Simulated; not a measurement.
## How C converges under different mixers and occupations

System: C, a measured crystal structure (space group Fd-3m); the cell holds 2 atoms. Source: COD entry 9012290, which need not be the ambient phase.

```xyz
2
Lattice="0.0000 1.7834 1.7834 1.7834 0.0000 1.7834 1.7834 1.7834 0.0000" Properties=species:S:1:pos:R:3 pbc="T T T"
C     1.7834    1.7834    1.7834
C     2.6750    2.6750    2.6750
```

Site labels below count the atoms in this order, from 1.

The calculation used DFT, PBE, PAW, plane waves, scalar-relativistic in a development build ahead of 0.2.0.

```json
{
 "Plane-wave cutoff": "420 eV",
 "k-point mesh": "14×14×14 (Γ-centred)",
 "Occupations": "Fermi–Dirac smearing, 0.1 eV",
 "Spin": "off"
}
```

The starting density is a sum of atomic densities corrected by a trained network, so it is already close to self-consistency.

Gaps of semilocal functionals run low against measured ones.

Launched as:
```sh
dft run input.yaml --threads 2 --pin off --max-ram 5120MiB --backend cpu --events-out ev --progress --plain --runs-dir out
```

Machine: 2 threads of Arm Neoverse V2, on a shared host.

Each row changes the named settings. The search for lower states is off throughout, and rows that name a mixer don't switch to direct minimisation unless they say so. “A, then B” is a new run with the settings A changed by B. Counts include iterations that the program adds to test a close or to solve more bands, and some failed runs stop two short of their limit.

| settings | iteration limit | outcome | wall time (s) | result against the default run |
| --- | --- | --- | --- | --- |
| default SCF settings | default | converged in 6 iterations | 0.52 | reference |
| linear mixing, β 0.05, no preconditioner | 60 | not converged after 60 iterations | 1.2 | slow |
| linear mixing, β 0.05, no preconditioner, then Kerker preconditioner added | 60 | not converged after 60 iterations | 1.3 | slow |
| linear mixing, β 0.05, no preconditioner, then iteration limit raised to 200 | 200 | converged in 63 iterations | 1.4 | the same free energy |
| linear mixing, β 0.05, no preconditioner, then β raised to 0.5 | 60 | converged in 6 iterations | 0.38 | the same free energy |
| Broyden, β 0.3, preconditioner Kerker scaled by the density of states | 60 | converged in 5 iterations | 0.4 | the same free energy |
| Anderson, β 0.5, backtracking line search | 60 | converged in 4 iterations | 0.36 | the same free energy |
| Broyden, β 0.5, preconditioner local Kerker | 60 | converged in 4 iterations | 0.34 | the same free energy |
| Broyden, β 0.5, preconditioner LDOS | 60 | converged in 5 iterations | 0.37 | the same free energy |
| MSR1 mixing, preconditioner LDOS | 60 | converged in 6 iterations | 0.4 | the same free energy |
| Fermi–Dirac width 0.01 eV, no switch to direct minimisation | 60 | converged in 6 iterations | 0.4 | free energy unchanged, zero-width estimate unchanged |
| linear mixing, β 0.1, no preconditioner | 60 | converged in 32 iterations | 0.81 | the same free energy |
| fixed occupations | 60 | converged in 6 iterations | 0.38 | free energy unchanged, zero-width estimate unchanged |
| 2 bands beyond the filled ones | 60 | converged in 6 iterations | 0.37 | the same free energy |

With the default settings (MSR1 mixing, preconditioner none) the run converges, with a gap of 4.14 eV on the k-mesh. At the default threshold and band count the same state takes 4 iterations at best (“Anderson, β 0.5, backtracking line search”) and 63 at worst (“linear mixing, β 0.05, no preconditioner, then iteration limit raised to 200”). 2 of 14 runs gave no result.
